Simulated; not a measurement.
**Al₃Pt₂: a line through an energy map**

How does the energy of Al₃Pt₂ (P-3m1, No. 164; 5 atoms in the cell) vary with strain +e along z and -e/2 along x and y, at amplitude of mode 14 (336 cm⁻¹) = −0.050 Å?

Method: DFT PBEsol, scalar-relativistic, plane waves, PAW.

9 further runs of the same task are left out: 9 set aside as unsound or not needed.

**1. The starting structure**

It takes space group P-3m1 (No. 164, trigonal). Conventional cell: a = 4.206 Å, b = 4.206 Å, c = 5.179 Å, α = 90.00°, β = 90.00°, γ = 120.00°. Around Al (site symmetry -3m) lie 6 Pt at 2.57 Å. Al (site symmetry 3m) is surrounded by 5 Pt at 2.50 to 2.68 Å and 3 Al at 2.86 Å. Around Pt (site symmetry 3m) lie 8 Al at 2.50 to 2.68 Å.

Coordinates:

```cif
data_structure
_symmetry_space_group_name_H-M 'P-3m1'
_symmetry_Int_Tables_number 164
_cell_length_a 4.2061
_cell_length_b 4.2061
_cell_length_c 5.1795
_cell_angle_alpha 90.000
_cell_angle_beta 90.000
_cell_angle_gamma 120.000
_cell_volume 79.36
loop_
_atom_site_label
_atom_site_type_symbol
_atom_site_symmetry_multiplicity
_atom_site_Wyckoff_symbol
_atom_site_fract_x
_atom_site_fract_y
_atom_site_fract_z
_atom_site_occupancy
Al1 Al 1 a 0.00000 0.00000 0.00000 1
Al2 Al 2 d 0.33333 0.66667 0.64654 1
Pt1 Pt 2 d 0.33333 0.66667 0.16447 1
```

It goes back to an entry of the Materials Project, which need not be the stable form.

It is the result of an earlier relaxation at this level (volume 15.87 Å³/atom; gap on the mesh: none (metal)).

**2. The scan**

The energy is mapped over a normal mode and a strain (zone-centre modes of the cell shown) (x along [1 0 0], y along [1 2 0], z along [0 0 1] of the conventional cell).

First coordinate, amplitude of mode 14 (336 cm⁻¹), largest displacement in the unstrained cell: 11 values from −0.249 Å. Second coordinate, strain +e along z and -e/2 along x and y: 7 values from −7.00 %.

Nothing else is relaxed (the pattern is fixed in fractional coordinates). Energies count from the relaxed high-symmetry cell. Points are written as (first, second).

The modes come from a phonon run on the reference cell, made beforehand.

The patterns, per unit of each coordinate (Å):

| atom | x1 | y1 | z1 |
| --- | --- | --- | --- |
| Al1 | 0.000 | 1.000 | 0.000 |
| Al2 | 0.000 | -0.146 | 0.000 |
| Al3 | 0.000 | -0.146 | 0.000 |
| Pt4 | 0.000 | -0.049 | 0.000 |
| Pt5 | 0.000 | -0.049 | 0.000 |

**3. Grid point (−0.050 Å, −7.00 %)**

input.yaml reads:

```yaml
crystal:
  lattice:
    - [4.3533628418, 0.0, 0.0]
    - [-2.1766814209, 3.7701228129, 0.0]
    - [0.0, 0.0, 4.8169131948]
  atoms:
    - { symbol: Al, position: [-0.006835719, -0.0136714379, 0.0] }
    - { symbol: Al, position: [0.3343306605, 0.668661321, 0.6465371122] }
    - { symbol: Al, position: [0.6676639938, 0.3353279876, 0.3534628878] }
    - { symbol: Pt, position: [0.3336681106, 0.6673362212, 0.1644702453] }
    - { symbol: Pt, position: [0.6670014439, 0.3340028878, 0.8355297547] }
basis:
  ecutwfc: 420
kpoints:
  mp_grid: { grid: [12, 12, 8] }
hamiltonian:
  xc: pbesol
scf:
  occupations: { method: gaussian, width: 0.15 }
output:
  forces: true
  stress: true
  eigenvalues: true
```

Launch:

```console
$ dft run input.yaml --threads 4 --pin off --max-ram 8192MiB --backend cpu --events-out ev --progress --plain --runs-dir out
```

Standard output, cut to the lines that bear on the results:

```text
Warning: RAYON_NUM_THREADS=4 ignored (pool sized by the plan → 4); use --threads N
[...]
Pseudopotentials: kind: paw
Pseudopotential: Al, paw, valence charge 3, recommended cutoff 420 eV (normal), Al.paw
Pseudopotential: Pt, paw, valence charge 18, recommended cutoff 420 eV (normal), Pt.paw
Functional definition: PBEsol
[...]
Crystal: 5 atoms, lattice volume = 79.059 Å³
Basis set: ecut = 420 eV, 1559 PW (Γ), exchange–correlation on 60×60×72 points (8 copies of the dense FFT grid, shifted against one another)
Bands: 28, of which v1, the nominal top of the filled ones, is band 23 counted from 1 (22 counted from 0)
Symmetry: 2 space group operations
Space group: Cm (ITA 8), of the structure as read, at distance tolerance 4.3e-5 Å
k-points: 320 of 1152 (time reversal used)
[...]
SCF iter   1: F=—  HF=-26345.728094 eV  |F-HF|=—  |Δ(HF+E_count)|=         —  Δρ=3.83e-3  dr2=1.08e-2  ethr=1.77e-3  ⟨swp⟩=6.2  Hψ=40566  notcnv=0
[...]
SCF iter   6: F=-26345.726426 eV  HF=-26345.726426 eV  |F-HF|=1.03e-8  |Δ(HF+E_count)|=   4.92e-8  Δρ=5.12e-6  dr2=2.78e-8  ethr=2.22e-10  ⟨swp⟩=8.2  Hψ=39838  notcnv=0
[...]
SCF converged after 6 iterations
Free energy (F): -26345.726426 eV
[...]
E sigma→0 (E₀):  -26345.720245 eV
Entropy (-TS):   -0.012363 eV (-2.473 meV/atom)
Fermi energy:    13.745045 eV
[...]
--- Forces (eV/Å), atoms counted from 1 ---
  atom   1  Al     0.00000000     0.45518168     0.00060839
  atom   2  Al     0.00000000    -0.07389440     0.62890247
  atom   3  Al     0.00000000    -0.07779023    -0.62868884
  atom   4  Pt     0.00000000    -0.13569778    -0.96977514
  atom   5  Pt     0.00000000    -0.16779367     0.96897746
[...]
--- Stress (GPa, compression-positive) ---
       -5.855752      -0.000000      -0.000000
       -0.000000      -5.751889       0.035527
       -0.000000       0.035526      23.622290
  P = ⅓ Tr σ = 4.0049 GPa (40.049 kbar)
--- Band table (eV; the first three rows and the last of 320) ---
  k-point 0: bands = ["-85.3275", "-85.3214", "-39.6293", "-39.5886", "-39.5279", "-39.5277", "-39.4683", "-39.4683", "2.7273", "6.7575", "7.9834", "8.0071", "8.1655", "8.5657", "8.5680", "9.8024", "9.8043", "10.8270", "10.8274", "11.4065", "11.9314", "14.7353", "14.7381", "16.2353", [...]
[...]
```

Wall time 15 s (4 threads of Arm Neoverse V2, shared host); peak memory 0.74 GiB.

Energy on the map's scale: 0.503 eV.

**4. Grid point (−0.050 Å, −4.67 %)**

input.yaml, as its differences from that of step 3:

```diff
@@ -2,5 +2,5 @@
   lattice:
-    - [4.3533628418, 0.0, 0.0]
-    - [-2.1766814209, 3.7701228129, 0.0]
-    - [0.0, 0.0, 4.8169131948]
+    - [4.3043612214, 0.0, 0.0]
+    - [-2.1521806107, 3.7276861648, 0.0]
+    - [0.0, 0.0, 4.9375949985]
   atoms:
```

Launch:

```console
$ dft run input.yaml --threads 4 --pin off --max-ram 8192MiB --backend cpu --events-out ev --progress --plain --runs-dir out
```

Standard output, cut to the lines that bear on the results:

```text
[...]
SCF converged after 6 iterations
Free energy (F): -26346.011097 eV
[...]
E sigma→0 (E₀):  -26346.005259 eV
Entropy (-TS):   -0.011676 eV (-2.335 meV/atom)
Fermi energy:    13.700405 eV
[...]
--- Forces (eV/Å), atoms counted from 1 ---
  atom   1  Al     0.00000000     0.48941706     0.00068233
  atom   2  Al     0.00000000    -0.07655332     0.36487069
  atom   3  Al     0.00000000    -0.07996596    -0.36467195
  atom   4  Pt     0.00000000    -0.14972728    -0.59837349
  atom   5  Pt     0.00000000    -0.18315848     0.59750031
[...]
--- Stress (GPa, compression-positive) ---
       -4.162493       0.000000       0.000000
        0.000000      -4.060954       0.041430
        0.000000       0.041429      14.102826
  P = ⅓ Tr σ = 1.9598 GPa (19.598 kbar)
--- Band table (eV; the first three rows and the last of 320) ---
  k-point 0: bands = ["-85.3606", "-85.3545", "-39.6347", "-39.5913", "-39.5684", "-39.5676", "-39.5094", "-39.5094", "2.6999", "6.7277", "7.9255", "7.9503", "8.0950", "8.5397", "8.5422", "9.7786", "9.7807", "10.8643", "10.8648", "11.2512", "11.8022", "14.8681", "14.8708", "16.4197", [...]
[...]
```

It took 14 s on 4 threads of Arm Neoverse V2, shared host; peak memory 0.74 GiB.

Energy on the map's scale: 0.218 eV.

**5. The run at (−0.050 Å, 0.00 %)**

input.yaml, as its differences from that of step 4:

```diff
@@ -2,5 +2,5 @@
   lattice:
-    - [4.3043612214, 0.0, 0.0]
-    - [-2.1521806107, 3.7276861648, 0.0]
-    - [0.0, 0.0, 4.9375949985]
+    - [4.2061476732, 0.0, 0.0]
+    - [-2.1030738366, 3.6426307371, 0.0]
+    - [0.0, 0.0, 5.1794765536]
   atoms:
```

Launch:

```console
$ dft run input.yaml --threads 4 --pin off --max-ram 8192MiB --backend cpu --events-out ev --progress --plain --runs-dir out
```

Standard output, cut to the lines that bear on the results:

```text
Warning: RAYON_NUM_THREADS=4 ignored (pool sized by the plan → 4); use --threads N
[...]
[... 4 set-up lines as earlier in the session ...]
[...]
Crystal: 5 atoms, lattice volume = 79.357 Å³
Basis set: ecut = 420 eV, 1535 PW (Γ), exchange–correlation on 60×60×72 points (8 copies of the dense FFT grid, shifted against one another)
Bands: 28, of which v1, the nominal top of the filled ones, is band 23 counted from 1 (22 counted from 0)
[... 2 set-up lines as earlier in the session ...]
k-points: 320 of 1152 (time reversal used)
[...]
SCF iter   1: F=—  HF=-26346.216051 eV  |F-HF|=—  |Δ(HF+E_count)|=         —  Δρ=3.81e-3  dr2=1.44e-2  ethr=1.77e-3  ⟨swp⟩=6.1  Hψ=40190  notcnv=0
[...]
SCF iter   7: F=-26346.213975 eV  HF=-26346.213975 eV  |F-HF|=1.09e-8  |Δ(HF+E_count)|=  3.78e-10  Δρ=2.92e-6  dr2=1.94e-8  ethr=2.22e-10  ⟨swp⟩=8.2  Hψ=38275  notcnv=0
[...]
SCF converged after 7 iterations
Free energy (F): -26346.213975 eV
[...]
E sigma→0 (E₀):  -26346.208062 eV
Entropy (-TS):   -0.011826 eV (-2.365 meV/atom)
Fermi energy:    13.746001 eV
[...]
--- Forces (eV/Å), atoms counted from 1 ---
  atom   1  Al     0.00000000     0.55890534     0.00084674
  atom   2  Al     0.00000000    -0.08012156     0.00004878
  atom   3  Al     0.00000000    -0.08259597     0.00012027
  atom   4  Pt     0.00000000    -0.17998455     0.00754361
  atom   5  Pt     0.00000000    -0.21620158    -0.00854965
[...]
--- Stress (GPa, compression-positive) ---
        0.091306       0.000000       0.000000
        0.000000       0.189179       0.052095
        0.000000       0.052095       0.084468
  P = ⅓ Tr σ = 0.1217 GPa (1.217 kbar)
--- Band table (eV; the first three rows and the last of 320) ---
[... band rows left out ...]
[...]
```

Run time: 15 s. Hardware: 4 threads of Arm Neoverse V2, shared host; peak memory 0.74 GiB.

On the map this point reads 0.015 eV.

**6. Grid point (−0.050 Å, 2.33 %)**

input.yaml, as its differences from that of step 5:

```diff
@@ -2,5 +2,5 @@
   lattice:
-    - [4.2061476732, 0.0, 0.0]
-    - [-2.1030738366, 3.6426307371, 0.0]
-    - [0.0, 0.0, 5.1794765536]
+    - [4.1571460528, 0.0, 0.0]
+    - [-2.0785730264, 3.600194089, 0.0]
+    - [0.0, 0.0, 5.3001583573]
   atoms:
```

Launch:

```console
$ dft run input.yaml --threads 4 --pin off --max-ram 8192MiB --backend cpu --events-out ev --progress --plain --runs-dir out
```

Standard output, cut to the lines that bear on the results:

```text
[...]
SCF converged after 7 iterations
Free energy (F): -26346.174786 eV
[...]
E sigma→0 (E₀):  -26346.168913 eV
Entropy (-TS):   -0.011747 eV (-2.349 meV/atom)
Fermi energy:    13.780458 eV
[...]
--- Forces (eV/Å), atoms counted from 1 ---
  atom   1  Al     0.00000000     0.59338572     0.00092603
  atom   2  Al     0.00000000    -0.08097009    -0.12718236
  atom   3  Al     0.00000000    -0.08304250     0.12733942
  atom   4  Pt     0.00000000    -0.19582383     0.25756423
  atom   5  Pt     0.00000000    -0.23354773    -0.25865290
[...]
--- Stress (GPa, compression-positive) ---
        2.281413       0.000000       0.000000
        0.000000       2.377261       0.057402
        0.000000       0.057403      -4.278881
  P = ⅓ Tr σ = 0.1266 GPa (1.266 kbar)
--- Band table (eV; the first three rows and the last of 320) ---
  k-point 0: bands = ["-85.3922", "-85.3860", "-39.6237", "-39.6164", "-39.6160", "-39.5691", "-39.5597", "-39.5594", "2.6693", "6.5676", "7.7777", "7.8593", "7.8968", "8.5249", "8.5278", "9.7191", "9.7215", "10.9296", "10.9635", "10.9643", "11.5398", "15.3799", "15.3822", "17.0119", [...]
[...]
```

Wall time 15 s (4 threads of Arm Neoverse V2, shared host); peak memory 0.75 GiB.

That is 0.054 eV from the zero.

**7. Grid point (−0.050 Å, 4.67 %)**

input.yaml, as its differences from that of step 6:

```diff
@@ -2,5 +2,5 @@
   lattice:
-    - [4.1571460528, 0.0, 0.0]
-    - [-2.0785730264, 3.600194089, 0.0]
-    - [0.0, 0.0, 5.3001583573]
+    - [4.1079341251, 0.0, 0.0]
+    - [-2.0539670625, 3.5575753094, 0.0]
+    - [0.0, 0.0, 5.4213581087]
   atoms:
```

Launch:

```console
$ dft run input.yaml --threads 4 --pin off --max-ram 8192MiB --backend cpu --events-out ev --progress --plain --runs-dir out
```

Standard output, cut to the lines that bear on the results:

```text
Warning: RAYON_NUM_THREADS=4 ignored (pool sized by the plan → 4); use --threads N
[...]
[... 4 set-up lines as earlier in the session ...]
[...]
Crystal: 5 atoms, lattice volume = 79.229 Å³
Basis set: ecut = 420 eV, 1555 PW (Γ), exchange–correlation on 60×60×80 points (8 copies of the dense FFT grid, shifted against one another)
Bands: 28, of which v1, the nominal top of the filled ones, is band 23 counted from 1 (22 counted from 0)
[... 2 set-up lines as earlier in the session ...]
k-points: 320 of 1152 (time reversal used)
[...]
SCF iter   1: F=—  HF=-26346.067220 eV  |F-HF|=—  |Δ(HF+E_count)|=         —  Δρ=3.47e-3  dr2=1.50e-2  ethr=1.77e-3  ⟨swp⟩=6.1  Hψ=40160  notcnv=0
[...]
SCF iter   7: F=-26346.064889 eV  HF=-26346.064889 eV  |F-HF|=1.16e-8  |Δ(HF+E_count)|=   1.63e-8  Δρ=3.69e-6  dr2=2.60e-8  ethr=2.22e-10  ⟨swp⟩=8.1  Hψ=39092  notcnv=0
[...]
SCF converged after 7 iterations
Free energy (F): -26346.064889 eV
[...]
E sigma→0 (E₀):  -26346.058923 eV
Entropy (-TS):   -0.011933 eV (-2.387 meV/atom)
Fermi energy:    13.849451 eV
[...]
--- Forces (eV/Å), atoms counted from 1 ---
  atom   1  Al     0.00000000     0.62796311     0.00101641
  atom   2  Al    -0.00000000    -0.08125541    -0.22013056
  atom   3  Al    -0.00000000    -0.08294640     0.22027354
  atom   4  Pt    -0.00000000    -0.21220606     0.45436444
  atom   5  Pt    -0.00000000    -0.25155307    -0.45551984
[...]
--- Stress (GPa, compression-positive) ---
        4.778360       0.000000       0.000000
        0.000000       4.872234       0.062803
        0.000000       0.062804      -7.693176
  P = ⅓ Tr σ = 0.6525 GPa (6.525 kbar)
--- Band table (eV; the first three rows and the last of 320) ---
[... band rows left out ...]
[...]
```

It took 14 s on 4 threads of Arm Neoverse V2, shared host; peak memory 0.75 GiB.

On the map this point reads 0.164 eV.

**8. The run at (−0.050 Å, 7.00 %)**

input.yaml, as its differences from that of step 7:

```diff
@@ -2,5 +2,5 @@
   lattice:
-    - [4.1079341251, 0.0, 0.0]
-    - [-2.0539670625, 3.5575753094, 0.0]
-    - [0.0, 0.0, 5.4213581087]
+    - [4.0589325047, 0.0, 0.0]
+    - [-2.0294662523, 3.5151386613, 0.0]
+    - [0.0, 0.0, 5.5420399124]
   atoms:
```

Launch:

```console
$ dft run input.yaml --threads 4 --pin off --max-ram 8192MiB --backend cpu --events-out ev --progress --plain --runs-dir out
```

Standard output, cut to the lines that bear on the results:

```text
Warning: RAYON_NUM_THREADS=4 ignored (pool sized by the plan → 4); use --threads N
[...]
[... 4 set-up lines as earlier in the session ...]
[...]
Crystal: 5 atoms, lattice volume = 79.072 Å³
Basis set: ecut = 420 eV, 1543 PW (Γ), exchange–correlation on 60×60×80 points (8 copies of the dense FFT grid, shifted against one another)
Bands: 28, of which v1, the nominal top of the filled ones, is band 23 counted from 1 (22 counted from 0)
[... 2 set-up lines as earlier in the session ...]
k-points: 320 of 1152 (time reversal used)
[...]
SCF iter   1: F=—  HF=-26345.897101 eV  |F-HF|=—  |Δ(HF+E_count)|=         —  Δρ=3.27e-3  dr2=1.46e-2  ethr=1.77e-3  ⟨swp⟩=6.2  Hψ=40250  notcnv=0
[...]
SCF iter   7: F=-26345.894732 eV  HF=-26345.894732 eV  |F-HF|=8.81e-9  |Δ(HF+E_count)|=   1.36e-8  Δρ=3.37e-6  dr2=2.24e-8  ethr=2.22e-10  ⟨swp⟩=8.1  Hψ=38884  notcnv=0
[...]
SCF converged after 7 iterations
Free energy (F): -26345.894732 eV
[...]
E sigma→0 (E₀):  -26345.889037 eV
Entropy (-TS):   -0.011391 eV (-2.278 meV/atom)
Fermi energy:    13.942584 eV
[...]
--- Forces (eV/Å), atoms counted from 1 ---
  atom   1  Al     0.00000000     0.66209618     0.00110159
  atom   2  Al    -0.00000000    -0.08132210    -0.28801213
  atom   3  Al    -0.00000000    -0.08269067     0.28813868
  atom   4  Pt    -0.00000000    -0.22848847     0.61440136
  atom   5  Pt    -0.00000000    -0.26959218    -0.61563343
[...]
--- Stress (GPa, compression-positive) ---
        7.438619       0.000000       0.000000
        0.000000       7.530942       0.068686
        0.000000       0.068687     -10.036554
  P = ⅓ Tr σ = 1.6443 GPa (16.443 kbar)
--- Band table (eV; the first three rows and the last of 320) ---
[... band rows left out ...]
[...]
```

Wall time 14 s (4 threads of Arm Neoverse V2, shared host); peak memory 0.74 GiB.

On the map this point reads 0.334 eV.

**9. What came out**

| strain +e along z and -e/2 along x and y (%) | step | energy (eV) | slope (eV per %) | pressure (GPa) | largest force on an atom (eV/Å) |
| --- | --- | --- | --- | --- | --- |
| −7.00 | 3 | 0.503 | −0.15 | 4.00 | 0.98 |
| −4.67 | 4 | 0.218 | −0.09 | 1.96 | 0.62 |
| −2.33 | – | 0.062 | −0.04 | 0.70 | 0.52 |
| 0.00 | 5 | 0.015 | 0.00 | 0.12 | 0.56 |
| 2.33 | 6 | 0.054 | 0.03 | 0.13 | 0.59 |
| 4.67 | 7 | 0.164 | 0.06 | 0.65 | 0.63 |
| 7.00 | 8 | 0.334 | 0.08 | 1.64 | 0.67 |

Energies count from the relaxed high-symmetry cell. Rows without a step come from runs not printed here or follow by symmetry. Slopes come from the forces (and the stress, where the cell changes), not from differences of energies.

The lowest point of the line is at 0.00 %, 0.015 eV from the zero. A fit to energies and slopes at the lowest point and its two neighbours puts the minimum at −0.023 %, with a curvature of about 0.016 eV per %². The well is lopsided: two grid steps out, the energy rises by 0.203 eV towards smaller values and 0.149 eV towards larger ones. The highest point computed, at −7.00 %, lies 0.488 eV above the lowest. This is one cut through a surface in two coordinates; the map's lowest point lies off it. With the other coordinates free, the energies away from the reference would be the same or lower. Spin-orbit coupling is left out for Pt.
